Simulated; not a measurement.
## Calculated with an electronic-structure code: KNbO3, settings compared

The command:

```bash
dft run input.yaml --threads 1 --pin off --max-ram 2560MiB --backend cpu --events-out ev --progress --plain --runs-dir out
```

Input:

```yaml
crystal:
  lattice:
    - [-2.846203, 0.0, 2.857694]
    - [0.0, -3.967798, 0.0]
    - [2.846203, 0.0, 2.857694]
  atoms:
    - { symbol: Nb, position: [0.0, 0.0, 0.0] }
    - { symbol: K, position: [0.517, 0.5, 0.517] }
    - { symbol: O, position: [0.021, 0.5, 0.021] }
    - { symbol: O, position: [0.031, 0.0, 0.539] }
    - { symbol: O, position: [0.539, 0.0, 0.031] }
  symmetry: { tolerance: 0.0003 }
kpoints:
  mp_grid: { grid: [5, 5, 5], shift: [0, 0, 0] }
magnetization:
  spin_polarized: false
scf:
  occupations: { method: fermi_dirac }
hamiltonian:
  pseudopotentials: { kind: paw }
  xc: r2scan
basis:
  ecutwfc: 500
output:
  forces: true
  stress: true
  eigenvalues: true
```

Origin of the cell: a database entry, scaled a little.

The smearing width isn't typed, so it takes its default of 0.1 eV.

Output of this run (shortened):

```
SCF iter   1: F=—  HF=-7817.894843 eV  Δρ=1.50e-2  dr2=2.03e-1  dr2_τ=2.81e-1
SCF iter   2: F=—  HF=-7817.916163 eV  Δρ=7.05e-3  dr2=1.12e-2  dr2_τ=1.20e-2  defer=10
SCF iter   3: F=—  HF=-7817.915194 eV  Δρ=2.83e-3  dr2=2.85e-3  dr2_τ=2.84e-4  defer=10
SCF iter   4: F=—  HF=-7817.914942 eV  Δρ=1.18e-3  dr2=4.41e-4  dr2_τ=4.81e-5  defer=10
SCF iter   5: F=—  HF=-7817.914931 eV  Δρ=2.99e-4  dr2=3.99e-5  dr2_τ=4.91e-6  defer=10
SCF iter   6: F=—  HF=-7817.914925 eV  Δρ=5.28e-5  dr2=1.75e-6  dr2_τ=2.25e-7  defer=10
SCF iter   7: F=-7817.914925 eV  HF=-7817.914925 eV  Δρ=1.20e-5  dr2=9.04e-8  dr2_τ=1.54e-8
SCF 1 converged in 7 iterations: F = -7817.914925 eV  dr2 = 9.04e-8
SCF converged after 7 iterations
Free energy (F): -7817.914925 eV
Harris-Foulkes:  -7817.914925 eV  (|F-HF|=3.02e-8)
Internal energy: -7817.914924 eV  (E = F + TS)
E sigma→0 (E₀):  -7817.914925 eV
Entropy (-TS):   -0.000001 eV (-0.000 meV/atom)
Fermi energy:    9.189507 eV
--- Per-component energies (eV) ---
  E_band       = -259.745503
  E_kinetic    = 1179.002691
  E_local      = -2408.088475  (includes V_loc(G=0)·N_el)
  E_nonlocal   = 268.183407
  E_hartree    = 819.729189
  E_xc         = -526.298033
  E_vxc        = -743.017184  (∫ρ·V_xc dr)
  E_paw        = -4356.073260  (= ΣΔE_a)
  E_vpaw       = -241.484544  (= ΣTr[D̂ρ^β])
  E_aug_tail   = 0.003077  (compensation charges beyond the density's cutoff)
  E_vtau       = 46.190160  (kinetic-family band-sum trace: ∫τ·v_τ [+ j·A + Jᵃ·Aᵃ] dr)
  E_ewald      = -2793.889082
  E_core_change = -0.484439  (= ΣΔE_core)
  E_smearing   = -0.000001  (= −TS)
  Σ components = -7817.914925   (vs F -7817.914925, Δ=0.00e0)
--- Forces (eV/Å), atoms counted from 1 ---
  atom   1  Nb     0.000000     0.000000     0.116271
  atom   2  K      0.000000    -0.000000    -0.086464
  atom   3  O      0.000000     0.000000     0.516001
  atom   4  O     -0.410678    -0.000000    -0.272947
  atom   5  O      0.410678     0.000000    -0.272947
  max |Σ_I F_I| component: 8.55e-5 eV/Å
--- Stress (GPa, compression-positive) ---
        2.525705       0.000000       0.000000
        0.000000       2.389357      -0.000000
        0.000000      -0.000000       1.937927
  P = ⅓ Tr σ = 2.2843 GPa (22.843 kbar)
```

The same input was run again with these changes:

1. `scf.mixing.preconditioner` default → kerker_dos
2. `hamiltonian.hubbard` default → { sites: [{ species: Nb, l: d, u_eff: 1.0 }], double_counting: amf }; `crystal.symmetry` { tolerance: 0.0003 } → { detect: false }
3. `scf.initial_density.chi_scale` default → 0.3
4. `crystal.symmetry` { tolerance: 0.0003 } → { detect: false }; `scf.mixing.preconditioner` default → resta; `scf.eigensolver.kind` default → davidson; `basis.precision` default → f64

```
 run        end  SCF iterations  P (GPa)  max force component (eV/Å)  moment (μB)  ΔE(σ→0) (meV/atom)
base  converged               7     2.28                       0.516            –                   0
   1  converged               8     2.28                       0.516            –                0.00
   2  converged               9     2.25                       0.513            –                   –
   3  converged              10     2.28                       0.516            –                0.00
   4  converged               8     2.28                       0.516            –                0.00
```

Energies are compared only where functional, datasets, charge and starting cell are the same.

The base run ran for 9.8 s of wall time on 1 CPU thread(s) of a shared host, from the program's own first density.
